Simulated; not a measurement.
Computed with an electronic-structure code, DFT PBEsol, scalar-relativistic, plane waves, PAW.

Plane waves to 420 eV, a k mesh through Γ of 9×9×4 on the computed 4-atom cell and Gaussian smearing (0.02 eV); no spin polarisation.

```
Ba O
1.0
     3.76800    0.02314   -0.02215
    -1.86396    3.36895    0.07493
    -0.03859    0.12849    6.92882
Ba O
2 2
Direct
  0.33963 0.67190 0.25469
  0.68253 0.34378 0.74906
  0.98886 0.99803 0.50627
  0.98898 0.98628 0.98998
```

(1) Is this geometry at equilibrium? Which atom feels the largest force?

(2) Give all forces and the stress.

## Answers

(1) It isn't. Atom 3 (O) feels (0.06, 0.07, -0.48) eV/Å, 0.489 eV/Å in size.

(2)
```tsv
atom	Fx	Fy	Fz
Ba1	-0.046	0.064	-0.183
Ba2	-0.086	-0.148	0.224
O3	0.060	0.074	-0.480
O4	0.073	0.010	0.439
```
Stress (GPa, compression positive):
```
-3.75 -0.23  0.11
-0.23 -5.34 -0.30
 0.11 -0.30 -9.70
```

This form isn't the usual stable structure of the compound.

Timing: the PBEsol single point behind this (4 atoms in its input) took 57 s (wall time) on one thread (processor not recorded). The program was a development build.
